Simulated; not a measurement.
Crystal: GaAs.

```xyz
2
Lattice="-2.4781 2.6317 1.4848 2.4781 -2.6317 1.4848 2.4781 2.6317 -1.4848" Properties=species:S:1:pos:R:3 pbc="T T T"
As    0.0000    0.0000    2.8284
Ga    0.0000    2.6317    0.3031
```

Measurements of this composition are mostly on another form, of space group No. 216.

- Program: an electronic-structure code
- Task: single point
- Functional: PBE
- Potentials or basis: all-electron LAPW, scalar-relativistic
- Cutoff: 253 eV (chosen from the basis error)
- Basis error allowed: 0.001 eV/atom
- k mesh: 10 × 10 × 10
- Occupations: fermi-dirac, width 0.05 eV
- Spin: no spin polarisation

On this cell: pressure -0.1 GPa; largest force 0.016 eV/Å; band gap on the k mesh none (metal or under the smearing width).

The same run follows on a disturbed copy (atoms moved at random, drawn with an rms of 0.05 Å):

```
As Ga
1.0
    -2.47805    2.63170    1.48483
     2.47805   -2.63170    1.48483
     2.47805    2.63170   -1.48483
As Ga
1 1
Direct
  0.96374 0.95220 0.00011
  0.60108 0.09886 0.49446
```

Problem. What changes?

Solution. The energy (extrapolated to zero smearing) moves by +1.4 meV/atom; pressure -0.1 GPa; largest force 0.132 eV/Å; band gap on the k mesh none (metal or under the smearing width).

Forces on the atoms (eV/Å):
```
As   0.020 -0.128 -0.024
Ga  -0.020  0.128  0.024
```

Stress tensor (GPa, compression positive):
```
 0.28  0.00  0.09
 0.00 -0.54  0.05
 0.09  0.05  0.05
```

Timing: of two timed runs behind this (PBE single point; inputs of 2 atoms), the shorter took 79 s of wall time and the longer 4 min, on one thread of Arm Neoverse V1. Launch command: `dft run input.yaml --threads 1 --pin off --max-ram 3072MiB --backend cpu --events-out ev --progress --plain --runs-dir out`. The hosts were shared with other jobs. The program was a development build.
